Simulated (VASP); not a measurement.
# BeTe (R3m) in VASP: electric field gradients with PBE

Aim: the electric field gradients of BeTe with PBE.

All numbers are computed with VASP 6.6.1; they aren't measurements. Logs are shortened: lines on timing, memory, paths and dates and some standing lists are left out, and cuts for length are marked.

### 1 The cell of the first run

The structure is trigonal, space group R3m (No. 160). The conventional cell has a = 3.917 Å, b = 3.917 Å, c = 9.596 Å, α = 90.00°, β = 90.00°, γ = 120.00°. Be (site symmetry 3m) has 4 Te at 2.34 to 2.60 Å as nearest neighbours. Te (site symmetry 3m) has 4 Be at 2.34 to 2.60 Å as nearest neighbours.

### 2 Electric field gradients, PBE (atom 1 (Be) moved by [0.11547, 0.11547, 0.11547] A, crystal datasets)

The input, INCAR:

```
ALGO     = Fast           # electronic algorithm
EDIFF    = 1E-8           # SCF threshold, eV
ENCUT    = 520            # plane-wave cutoff, eV
GGA      = PE             # functional
ISIF     = 2              # what is computed and relaxed
ISMEAR   = -1             # smearing method
LASPH    = True           # aspherical terms in the spheres
LCHARG   = False          # write CHGCAR
LEFG     = True         
LREAL    = False          # projectors in reciprocal space
LWAVE    = False          # write WAVECAR
NBANDS   = 11             # bands
NELM     = 100            # most SCF steps
PREC     = Accurate       # precision mode
SIGMA    = 0.05           # smearing width, eV
```

The input, KPOINTS:

```
k-points
0
Gamma
  11 11 11
```

The input, POSCAR:

```
BeTe
1.0
    0.0000000000      2.7700000000      2.7700000000
    2.7700000000      0.0000000000      2.7700000000
    2.7700000000      2.7700000000      0.0000000000
Be Te
1 1
Direct
    0.0208429603      0.0208429603      0.0208429603
    0.7500000000      0.7500000000      0.7500000000
```

Potentials or basis: VASP PAW PBE potentials, release 64 (Be, Te).

Started as:

```console
$ cat potpaw_PBE.64/Be/POTCAR potpaw_PBE.64/Te/POTCAR > POTCAR
$ mpirun -np 1 vasp_std > vasp.out
```

OUTCAR:

```text
EDIFF = 1E-8
   ENCUT = 520
   GGA = PE
   ISIF = 2
   ISMEAR = -1
   LASPH = True
   LREAL = False
   NELM = 100
   PREC = Accurate

 ion  position               nearest neighbor table
   1  0.021  0.021  0.021-   2 2.34   2 2.34   2 2.34   2 2.60
   2  0.750  0.750  0.750-   1 2.34   1 2.34   1 2.34   1 2.60

  LATTYP: Found a face centered cubic cell.
 ALAT       =     5.5400000000

  Lattice vectors:

 A1 = (   0.0000000000,   2.7700000000,   2.7700000000)
 A2 = (   2.7700000000,   0.0000000000,   2.7700000000)
 A3 = (   2.7700000000,   2.7700000000,   0.0000000000)

Analysis of symmetry for initial positions (statically):
=====================================================================
 Subroutine PRICEL returns:
 Original cell was already a primitive cell.

 Routine SETGRP: Setting up the symmetry group for a
 face centered cubic supercell.

 Subroutine GETGRP returns: Found  6 space group operations
 (whereof  6 operations were pure point group operations)
 out of a pool of 48 trial point group operations.

The static configuration has the point symmetry C_3v.

Analysis of symmetry for dynamics (positions and initial velocities):
=====================================================================
 Subroutine PRICEL returns:
 Original cell was already a primitive cell.

 Routine SETGRP: Setting up the symmetry group for a
 face centered cubic supercell.

 Subroutine GETGRP returns: Found  6 space group operations
 (whereof  6 operations were pure point group operations)
 out of a pool of 48 trial point group operations.

The dynamic configuration has the point symmetry C_3v.

 Subroutine INISYM returns: Found  6 space group operations
 (whereof  6 operations are pure point group operations),
 and found     1 'primitive' translations

----------------------------------------------------------------------------------------

                                     Primitive cell

  volume of cell :      42.5079

  direct lattice vectors                    reciprocal lattice vectors
     0.000000000  2.770000000  2.770000000    -0.180505415  0.180505415  0.180505415
     2.770000000  0.000000000  2.770000000     0.180505415 -0.180505415  0.180505415
     2.770000000  2.770000000  0.000000000     0.180505415  0.180505415 -0.180505415

  length of vectors
[... 134 lines left out ...]
 val. band max:        6.2523925511   @ k =   0.0000   0.0000   0.0000
 cond. band min:       7.4739702378   @ k =   0.4545   0.4545   0.0000
 fundamental gap:      1.2215776867
 Fermi energy:         6.8199811405

 k-point     1 :       0.0000    0.0000    0.0000
  band No.  band energies     occupation
      1      -6.9798      2.00000
      2       5.3007      2.00000
      3       5.3007      2.00000
      4       6.2524      1.99998
      5       8.9855      0.00000
      6       9.4517      0.00000
      7       9.4517      0.00000
      8       9.8460      0.00000
      9      13.9830      0.00000
     10      16.0114      0.00000
     11      16.0114      0.00000
[... 309 lines left out ...]
 k-point    24 :       0.4545    0.3636    0.4545
  band No.  band energies     occupation
      1      -5.6071      2.00000
      2       0.4175      2.00000
      3       3.9501      2.00000
      4       4.1088      2.00000
      5       9.0810      0.00000
      6       9.9764      0.00000
      7      10.4497      0.00000
      8      13.2954      0.00000
      9      15.6078      0.00000
     10      17.3923      0.00000
     11      17.7598      0.00000

 [... further k-points ...]

------------------------ aborting loop because EDIFF is reached ----------------------------------------

  FORCE on cell =-STRESS in cart. coord.  units (eV):
  Direction    XX          YY          ZZ          XY          YZ          ZX
  --------------------------------------------------------------------------------------
  -------------------------------------------------------------------------------------
  Total        1.4185501      1.4185501      1.4185501     -0.4949848     -0.4949848     -0.4949848
  in kB       53.4670188     53.4670188     53.4670188    -18.6566277    -18.6566277    -18.6566277
  external PRESSURE =      53.4670188 kB  Pullay stress =       0.0000000 kB

 VOLUME and BASIS-vectors are now :
 -----------------------------------------------------------------------------
  energy-cutoff  :      520.00
  volume of cell :       42.51
      direct lattice vectors                 reciprocal lattice vectors
     0.000000000  2.770000000  2.770000000    -0.180505415  0.180505415  0.180505415
     2.770000000  0.000000000  2.770000000     0.180505415 -0.180505415  0.180505415
     2.770000000  2.770000000  0.000000000     0.180505415  0.180505415 -0.180505415

 POSITION                                       TOTAL-FORCE (eV/Angst)
 -----------------------------------------------------------------------------------
      0.11547      0.11547      0.11547        -0.601554     -0.601554     -0.601554
      4.15500      4.15500      4.15500         0.601554      0.601554      0.601554
 -----------------------------------------------------------------------------------
    total drift:                               -0.000075     -0.000075     -0.000075

  FREE ENERGIE OF THE ION-ELECTRON SYSTEM (eV)
  ---------------------------------------------------
  free  energy   TOTEN  =        -7.4652022340 eV

  energy  without entropy=       -7.4652022062  energy(sigma->0) =       -7.46520222

 Electric field gradients (V/A^2)
---------------------------------------------------------------------
 ion       V_xx      V_yy      V_zz      V_xy      V_xz      V_yz
---------------------------------------------------------------------
   1      -0.000    -0.000     0.000     1.858     1.858     1.858
   2      -0.000     0.000    -0.000   -11.358   -11.358   -11.358
---------------------------------------------------------------------

 Electric field gradients after diagonalization (V/A^2)
 (convention: |V_zz| > |V_xx| > |V_yy|)
----------------------------------------------------------------------
 ion       V_xx      V_yy      V_zz     asymmetry (V_yy - V_xx)/ V_zz
----------------------------------------------------------------------
   1      -1.858    -1.858     3.716       0.000
   2      11.358    11.358   -22.715       0.000
----------------------------------------------------------------------

           NMR quadrupolar parameters

 Cq : quadrupolar parameter    Cq=e*Q*V_zz/h
 eta: asymmetry parameters     (V_yy - V_xx)/ V_zz
 Q  : nuclear electric quadrupole moment in mb (millibarn)
----------------------------------------------------------------------
 ion       Cq(MHz)       eta       Q (mb)
----------------------------------------------------------------------
   1       0.009       0.000       1.000
   2      -0.055       0.000       1.000
----------------------------------------------------------------------
```

stdout:

```text
POSCAR found type information on POSCAR BeTe
 POSCAR found :  2 types and       2 ions
 scaLAPACK will be used
 LDA part: xc-table for (Slater+PW92), standard interpolation
 POSCAR, INCAR and KPOINTS ok, starting setup
 FFT: planning ... GRIDC
 FFT: planning ... GRID_SOFT
 FFT: planning ... GRID
 WAVECAR not read
 entering main loop
ion   1

ion   2
```

Run time: 61 s. Hardware: 1 thread of Intel Xeon 6975P-C (Granite Rapids), shared host; peak memory 0.2 GiB.

Results:

* Free energy: -7.4652 eV
* Pressure: 5.3 GPa
* Largest force: 1.042 eV/Å
* Band gap on the k mesh: 1.22 eV, indirect (least direct gap 2.73 eV)

Forces in eV/Å, atoms in the order of the input:
```
Be  -0.602 -0.602 -0.602
Te   0.602  0.602  0.602
```

Electric field gradients, principal values (V/Å²):
```csv
atom,Vxx,Vyy,Vzz
1 Be,-1.858,-1.858,3.716
2 Te,11.358,11.358,-22.715
```

Caveat: spin-orbit coupling is left out, which moves the levels of the heavy elements; an odd mesh through Γ misses points on the zone boundary, where band edges often lie; forces of over 1 eV/Å show positions far from the minimum, so gaps and moduli don't describe the material at rest.
